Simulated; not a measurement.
# CaH2O2 (Portlandite): properties at the relaxed cell

The task here is to estimate one member of a computed series from the others.

Program: an electronic-structure code. Level of theory: DFT PBE+D3(BJ), scalar-relativistic, plane waves, PAW. These are calculated values, not measurements.

2 further runs of the same task are left out: 2 set aside as unsound or not needed.

## Starting point

It takes space group P-3m1 (No. 164, trigonal). The conventional cell has a = 3.586 Å, b = 3.586 Å, c = 4.778 Å, α = 90.00°, β = 90.00°, γ = 120.00°. Ca (site symmetry -3m) has 6 O at 2.37 Å as nearest neighbours. Around H (site symmetry 3m) lie 1 O at 0.97 Å. Around O (site symmetry 3m) lie 1 H at 0.97 Å.

Coordinates:

```xyz
5
Lattice="3.5861 0.0000 0.0000 -1.7931 3.1057 0.0000 0.0000 0.0000 4.7782" Properties=species:S:1:pos:R:3 pbc="T T T"
Ca    0.0000    0.0000    0.0000
H     0.0000    2.0705    2.6629
H     1.7931    1.0352    2.1153
O     0.0000    2.0705    3.6337
O     1.7931    1.0352    1.1445
```

It is the result of an earlier relaxation at this level (volume 10.64 Å³/atom; gap on the mesh: 4.33 eV).

The first run:

input.yaml reads:

```yaml
crystal:
  lattice:
    - [3.5499144333, 0.0, 0.0]
    - [-1.7749572166, 3.0743160805, 0.0]
    - [0.0, 0.0, 4.7299540576]
  atoms:
    - { symbol: Ca, position: [0.0, 0.0, 0.0] }
    - { symbol: H, position: [0.3333333333, 0.6666666667, 0.5572948015] }
    - { symbol: H, position: [0.6666666667, 0.3333333333, 0.4427051985] }
    - { symbol: O, position: [0.3333333333, 0.6666666667, 0.7604656085] }
    - { symbol: O, position: [0.6666666667, 0.3333333333, 0.2395343915] }
basis:
  ecutwfc: 420
kpoints:
  mp_grid: { grid: [9, 9, 6] }
hamiltonian:
  xc: pbe
  dispersion: d3bj
scf:
  occupations: { method: gaussian, width: 0.02 }
output:
  forces: true
  stress: true
  eigenvalues: true
  write_density: true
  write_potential: true
  elf: true
  volumetric_format: npy
relax:
  adjacent_minimum: "off"
  f_tol: 0.01
  max_steps: 30
  cell: { stress_tol: 0.1, fix: [volume] }
```

The run is started by

```
> dft run input.yaml --threads 1 --pin off --max-ram 2560MiB --backend cpu --events-out ev --progress --plain --runs-dir out
```

Among the steps run: Volume × 0.97; The cell scaled to 1.03 of its volume; The cell scaled to 0.94 of its volume; Volume × 1.06; The cell scaled to 0.91 of its volume; The cell scaled to 1.10 of its volume; Volume × 0.88.

One of the session's tables, all rows but one given; the rest of the session is left out.

It belongs to the step «Fit of the equation of state». 

| volume (Å³/atom) | energy above the lowest point (meV/atom) | pressure (GPa) | gap on the mesh (eV) |
| --- | --- | --- | --- |
| 9.366 | 24.0 | 7.08 | 4.85 |
| 9.686 | 12.3 | 4.71 | 4.71 |
| 10.005 | 5.0 | 2.79 | 4.57 |
| 10.324 | 1.1 | 1.21 | 4.44 |
| 10.643 | 0.0 | 0.01 | 4.33 |
| 10.963 | ? | ? | ? |
| 11.282 | 3.6 | -1.66 | 4.12 |
| 11.708 | 9.0 | -2.29 | 3.99 |

**Question.** Estimate the row for volume (Å³/atom) = 10.963.

Worked estimate for «energy above the lowest point (meV/atom)». A straight line through the neighbours (10.643, 0.0) and (11.282, 3.6) gives 0.0 + (3.6 − 0.0) × (10.963 − 10.643) / (11.282 − 10.643) = 1.8; a parabola fitted to 4 rows on both sides gives 1.0.

The run gave: energy above the lowest point (meV/atom): 1.0; pressure (GPa): -0.95; gap on the mesh (eV): 4.22. In «energy above the lowest point (meV/atom)» the line misses by +0.8 and the parabola by 0.0.

Run times: 8 of the runs behind this (inputs of 5 atoms) took 28 s to 1.7 min of wall time each (median 33 s), on one thread of AMD EPYC (Zen 3), where recorded. Some hosts were shared, and the program was a development build.
